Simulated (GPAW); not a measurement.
# AgI (P4/nmm) in GPAW: convergence with k mesh

Aim: find how far k mesh must go before the results for AgI settle, at LDA. This setting moves, with any that are tied to it; all else stays.

Everything below comes from runs of GPAW 26.7.0. Logs are shortened: lines on timing, memory, paths and dates and some standing lists are left out, and cuts for length are marked. The log counts tension as positive stress, the text compression.

**1. Starting point**

It takes space group P4/nmm (No. 129, tetragonal). The conventional cell has a = 4.471 Å, b = 4.471 Å, c = 6.645 Å, α = 90.00°, β = 90.00°, γ = 90.00°. I (site symmetry 4mm) is surrounded by 4 Ag at 2.91 Å. Ag (site symmetry -4m2) is surrounded by 4 I at 2.91 Å and 4 Ag at 3.16 Å.

Measurements of this composition are mostly on another form, of space group No. 229.

**2. With k mesh 2 × 2 × 1**

run.py reads:

```python
from ase.dft.bandgap import bandgap
from ase.io import read, write
from ase.units import GPa
from gpaw import GPAW, PW

atoms = read('AgI.xyz')

calc = GPAW(mode=PW(600),
            xc='LDA',
            kpts={'size': (2, 2, 1), 'gamma': True},
            occupations={'name': 'fermi-dirac', 'width': 0.05},
            nbands=41,
            convergence={'density': 1e-05, 'energy': 1e-05},
            maxiter=100,
            txt='gpaw.txt')
atoms.calc = calc
energy = atoms.get_potential_energy()
forces = atoms.get_forces()
stress = atoms.get_stress()
calc.write('gs.gpw')
write('result.traj', atoms)
print(f'Energy: {energy:.6f} eV')
print('Forces (eV/A):')
print(forces.round(4))
print('Stress (GPa):', (stress / GPa).round(3))
print('Fermi level:', round(calc.get_fermi_level(), 4), 'eV')
print(f'Gap: {bandgap(calc)[0]:.4f} eV, direct: {bandgap(calc, direct=True)[0]:.4f} eV')
```

AgI.xyz reads:

```xyz
4
Lattice="4.4713877300 0.0000000000 0.0000000000 0.0000000000 4.4713877300 0.0000000000 0.0000000000 0.0000000000 6.6454011000" Properties=species:S:1:pos:R:3 pbc="T T T"
I      2.2356938650      0.0000000000      1.8552846102
I      0.0000000000      2.2356938650      4.7901164898
Ag     2.2356938650      2.2356938650      0.0000000000
Ag     0.0000000000      0.0000000000      0.0000000000
```

Potentials or basis: the program's PAW data sets (release 1.2.1) made for this functional, pw.

On the command line:

```
$ OMP_NUM_THREADS=1 python run.py
```

It took 10 s on 1 thread of Arm Neoverse V2, shared host; peak memory 0.19 GiB.

What came out:

```
Free energy            : -11.9257 eV
Pressure               : -2.7 GPa
Largest force          : 0.291 eV/Å
Band gap on the k mesh : 1.18 eV, direct
```

**3. With k mesh 2 × 2 × 2**

Changes to run.py since step 2:

```diff
@@ -9,3 +9,3 @@
             xc='LDA',
-            kpts={'size': (2, 2, 1), 'gamma': True},
+            kpts={'size': (2, 2, 2), 'gamma': True},
             occupations={'name': 'fermi-dirac', 'width': 0.05},
```

AgI.xyz is that of step 2.

Potentials or basis: the program's PAW data sets (release 1.2.1) made for this functional, pw.

On the command line:

```
$ OMP_NUM_THREADS=1 python run.py
```

It took 18 s on 1 thread of Arm Neoverse V2, shared host; peak memory 0.2 GiB.

Results:

```yaml
Free_energy: -11.8423 eV
Pressure: -2.3 GPa
Largest_force: 0.382 eV/Å
Band_gap_on_the_k_mesh: 1.17 eV, direct
```

**4. With k mesh 3 × 3 × 2**

Changes to run.py since step 3:

```diff
@@ -9,3 +9,3 @@
             xc='LDA',
-            kpts={'size': (2, 2, 2), 'gamma': True},
+            kpts={'size': (3, 3, 2), 'gamma': True},
             occupations={'name': 'fermi-dirac', 'width': 0.05},
```

AgI.xyz is that of step 3.

On the command line:

```
$ OMP_NUM_THREADS=1 python run.py
```

Wall time 18 s (1 thread of Arm Neoverse V2, shared host); peak memory 0.2 GiB.

Results:

```
Free energy            : -12.2224 eV
Pressure               : -3.2 GPa
Largest force          : 0.475 eV/Å
Band gap on the k mesh : 1.21 eV, direct
```

**5. With k mesh 4 × 4 × 3**

Changes to run.py since step 4:

```diff
@@ -9,3 +9,3 @@
             xc='LDA',
-            kpts={'size': (3, 3, 2), 'gamma': True},
+            kpts={'size': (4, 4, 3), 'gamma': True},
             occupations={'name': 'fermi-dirac', 'width': 0.05},
```

AgI.xyz is that of step 4.

On the command line:

```
$ OMP_NUM_THREADS=1 python run.py
```

It took 35 s on 1 thread of Arm Neoverse V2, shared host; peak memory 0.22 GiB.

Results (log left out):

```
Free energy            : -12.2812 eV
Pressure               : -3.4 GPa
Largest force          : 0.505 eV/Å
Band gap on the k mesh : 1.22 eV, direct
```

**6. With k mesh 5 × 5 × 3**

Changes to run.py since step 5:

```diff
@@ -9,3 +9,3 @@
             xc='LDA',
-            kpts={'size': (4, 4, 3), 'gamma': True},
+            kpts={'size': (5, 5, 3), 'gamma': True},
             occupations={'name': 'fermi-dirac', 'width': 0.05},
```

AgI.xyz is that of step 5.

Potentials or basis: the program's PAW data sets (release 1.2.1) made for this functional, pw.

On the command line:

```
$ OMP_NUM_THREADS=1 python run.py
```

It took 34 s on 1 thread of Arm Neoverse V2, shared host; peak memory 0.22 GiB.

The run converged. Its results:

- Free energy: -12.2923 eV
- Pressure: -3.4 GPa
- Largest force: 0.509 eV/Å
- Band gap on the k mesh: 1.22 eV, direct

**7. With k mesh 6 × 6 × 4**

Changes to run.py since step 6:

```diff
@@ -9,3 +9,3 @@
             xc='LDA',
-            kpts={'size': (5, 5, 3), 'gamma': True},
+            kpts={'size': (6, 6, 4), 'gamma': True},
             occupations={'name': 'fermi-dirac', 'width': 0.05},
```

AgI.xyz is that of step 6.

On the command line:

```
$ OMP_NUM_THREADS=1 python run.py
```

Run time: 84 s. Hardware: 1 thread of Arm Neoverse V2, shared host; peak memory 0.29 GiB.

It converged, with:

```
Free energy            : -12.2949 eV
Pressure               : -3.4 GPa
Largest force          : 0.510 eV/Å
Band gap on the k mesh : 1.22 eV, direct
```

**8. With k mesh 7 × 7 × 5**

Changes to run.py since step 7:

```diff
@@ -9,3 +9,3 @@
             xc='LDA',
-            kpts={'size': (6, 6, 4), 'gamma': True},
+            kpts={'size': (7, 7, 5), 'gamma': True},
             occupations={'name': 'fermi-dirac', 'width': 0.05},
```

AgI.xyz is that of step 7.

On the command line:

```
$ OMP_NUM_THREADS=1 python run.py
```

Wall time 81 s (1 thread of Arm Neoverse V2, shared host); peak memory 0.29 GiB.

The run converged. Its results:

- Free energy: -12.2956 eV
- Pressure: -3.4 GPa
- Largest force: 0.510 eV/Å
- Band gap on the k mesh: 1.22 eV, direct

**9. With k mesh 8 × 8 × 6**

Changes to run.py since step 8:

```diff
@@ -9,3 +9,3 @@
             xc='LDA',
-            kpts={'size': (7, 7, 5), 'gamma': True},
+            kpts={'size': (8, 8, 6), 'gamma': True},
             occupations={'name': 'fermi-dirac', 'width': 0.05},
```

AgI.xyz is that of step 8.

Potentials or basis: the program's PAW data sets (release 1.2.1) made for this functional, pw.

On the command line:

```
$ OMP_NUM_THREADS=1 python run.py
```

gpaw.txt:

```text
__  _  _
 | _ |_)|_||  |
 |__||  | ||/\| - 26.7.0

Input parameters:
  mode=PW(ecut=600.0),
  convergence={'density': 1e-05, 'energy': 1e-05},
  kpts=MonkhorstPack(size=(8, 8, 6), gamma=True),
  maxiter=100,
  nbands=41,
  occupations=Occupations(name='fermi-dirac', width=0.05),
  xc=XC(name='LDA')

Diagonalizing LCAO Hamiltonian
Converting LCAO to pw mode
    .----------.
   /|          |
  / |          |
 *  |          |
 |I |          |
 |  |          |
 |  |          |
 |  |          |
 |  .----------.
 | /  I       /
 |/     Ag   /
 Ag---------*

Atoms  # Å, Bohr magnetons
|   | symbol |        x |        y |        z |    initial magnetic moments |
|---|--------|----------|----------|----------|-----------------------------|
| 0 |      I | 2.235694 | 0.000000 | 1.855285 | ( 0.0000,  0.0000,  0.0000) |
| 1 |      I | 0.000000 | 2.235694 | 4.790116 | ( 0.0000,  0.0000,  0.0000) |
| 2 |     Ag | 2.235694 | 2.235694 | 0.000000 | ( 0.0000,  0.0000,  0.0000) |
| 3 |     Ag | 0.000000 | 0.000000 | 0.000000 | ( 0.0000,  0.0000,  0.0000) |

Unit cell  # Å
| periodic |        x |        y |        z |  lengths |    angles |
|----------|----------|----------|----------|----------|-----------|
|      yes | 4.471388 | 0.000000 | 0.000000 | 4.471388 | 90.000000 |
|      yes | 0.000000 | 4.471388 | 0.000000 | 4.471388 | 90.000000 |
|      yes | 0.000000 | 0.000000 | 6.645401 | 6.645401 | 90.000000 |

Number of symmetries: 8
Symmetry operations  # r_c * U_cc + t_c -> r_c
|   | kind |            matrix            |
|---|------|------------------------------|
| 0 |  E   |  1, 0, 0,  0, 1, 0,  0, 0, 1 |
| 1 |  σ   |  1, 0, 0,  0,-1, 0,  0, 0, 1 |
| 2 |  C2  |  0, 1, 0,  1, 0, 0,  0, 0,-1 |
| 3 |  S4  |  0, 1, 0, -1, 0, 0,  0, 0,-1 |
| 4 |  S4  |  0,-1, 0,  1, 0, 0,  0, 0,-1 |
| 5 |  C2  |  0,-1, 0, -1, 0, 0,  0, 0,-1 |
| 6 |  σ   | -1, 0, 0,  0, 1, 0,  0, 0, 1 |
| 7 |  C2  | -1, 0, 0,  0,-1, 0,  0, 0, 1 |

BZ-sampling:
  Number of BZ points: 384
  Number of IBZ points: 60

  Monkhorst-Pack size: [8, 8, 6]
  Monkhorst-Pack shift: [0.0625, 0.0625, 0.08333333333333333]

K-points  # in reciprocal-cell coordinates
|     |                                coordinates |     weight |
[... 97 lines left out ...]
  Maximum mixing coefficient: 0.75
  Old densities: 10
  SVD Regularization: 0.005
  Good broyden scale: 1.0
  Trust region scale: 1.0
  Backstep threshold: 4.0
  History deletion threshold: 6.0
  Fourier metric: weight=20.0, sigma=0.015

occupation numbers:
  Fermi-Dirac:
    width: 0.0500  # eV

poisson solver:
  ecut: 4800.0  # eV

xc functional:
  name: None

convergence criteria:
[... 6 lines left out ...]
|iter     | |      energy | eigst |  dens |
|---------|-|-------------|-------|-------|
|iter:   1| |  -12.411815 | +0.05 |       |
|iter:   2| |  -12.485721 | -2.01 | -1.59 |
|iter:   3| |  -13.785105 | -1.48 | -1.61 |
|iter:   4| |  -12.329667 | -1.89 | -1.18 |
|iter:   5| |  -12.298147 | -3.32 | -1.94 |
|iter:   6| |  -12.295894 | -4.02 | -2.34 |
|iter:   7| |  -12.295787 | -5.64 | -3.16 |
|iter:   8| |  -12.295787c| -6.80 | -3.88 |
|iter:   9| |  -12.295787c| -8.20c| -4.64 |
|iter:  10| |  -12.295787c| -7.66c| -5.08c|

Converged in 10 steps
Energy contributions relative to reference atoms: (reference = -675696.034964)

Energy contributions:
  Kinetic:           2.866919
  Coulomb:          -4.604046
  Zero:              0.097877
  External:          0.000000
  Xc:              -10.656538
  Entropy:          -0.000000
  Spinorbit:         0.000000
  ----------------------------
  Free energy:     -12.295787
  Extrapolated:    -12.295787

dipole moment: (-35.874686, -35.874686, -41.211245)  # |e|*Ang

Fermi level: 3.465
Eigenvalues  # (at kpt = [0.000, 0.000, 0.000])
| band index |      eig [eV] | occ [0-2] |
|------------|---------------|-----------|
|          0 |       -51.223 |     2.000 |
|        ... |               |           |
|         16 |         0.030 |     2.000 |
|         17 |         0.265 |     2.000 |
|         18 |         0.723 |     2.000 |
|         19 |         1.222 |     2.000 |
|         20 |         1.222 |     2.000 |
|         21 |         2.152 |     2.000 |
[... 8 lines left out ...]
|         30 |        11.219 |     0.000 |
|         31 |        11.824 |     0.000 |
|        ... |               |           |
|         40 |        15.235 |     0.000 |

Gap: 1.220 eV
Transition (v -> c):
  (s=0, k=0, n=23, [0.00, 0.00, 0.00]) -> (s=0, k=0, n=24, [0.00, 0.00, 0.00])
No difference between direct/indirect transitions

Forces  # eV/Ang
|       x |       y |        z |
|---------|---------|----------|
| 0.00000 | 0.00000 | -0.50929 |  # I    0
| 0.00000 | 0.00000 |  0.50929 |  # I    1
| 0.00000 | 0.00000 |  0.00000 |  # Ag   2
| 0.00000 | 0.00000 |  0.00000 |  # Ag   3

Stress tensor  # eV/Ang^3
|        x |        y |        z |
|----------|----------|----------|
| 0.021880 | 0.000000 | 0.000000 |
| 0.000000 | 0.021880 | 0.000000 |
| 0.000000 | 0.000000 | 0.020525 |

# Writing to gs.gpw (mode='')
```

It took 2.6 min on 1 thread of Arm Neoverse V2, shared host; peak memory 0.41 GiB.

Results:

```
Free energy            : -12.2958 eV
Pressure               : -3.4 GPa
Largest force          : 0.509 eV/Å
Band gap on the k mesh : 1.22 eV, direct
```

**10. The series at a glance**

```
   k mesh  energy less the tightest run, at zero smearing (meV/atom)  pressure (GPa)  largest force (eV/Å)  gap on the mesh (eV)  SCF cycles  CPU time (s)  peak memory (GiB)
2 × 2 × 1                                                      92.52           -2.67                 0.291                 1.178          11            10               0.19
2 × 2 × 2                                                     113.37           -2.32                 0.382                 1.170          11            18                0.2
3 × 3 × 2                                                      18.34           -3.20                 0.475                 1.208          10            18                0.2
4 × 4 × 3                                                       3.65           -3.37                 0.505                 1.216          11            35               0.22
5 × 5 × 3                                                       0.87           -3.42                 0.509                 1.218          11            34               0.22
6 × 6 × 4                                                       0.22           -3.43                 0.510                 1.219          11            84               0.29
7 × 7 × 5                                                       0.05           -3.43                 0.510                 1.219          10            81               0.29
8 × 8 × 6                                                       0.00           -3.43                 0.509                 1.220          10           160               0.41
```

Against the tightest run, the energy stays within 1 meV/atom from 5 × 5 × 3 on; the pressure stays within 0.1 GPa from 4 × 4 × 3 on; the largest force stays within 0.005 eV/Å from 4 × 4 × 3 on; the gap on the mesh stays within 0.01 eV from 4 × 4 × 3 on. Meshes of other sizes hit other points, so gaps and Fermi surfaces needn't settle smoothly. The tightest run that finished is the yardstick and may itself not be fully converged.

Caveats: spin-orbit coupling is left out, which moves the levels of the heavy elements.
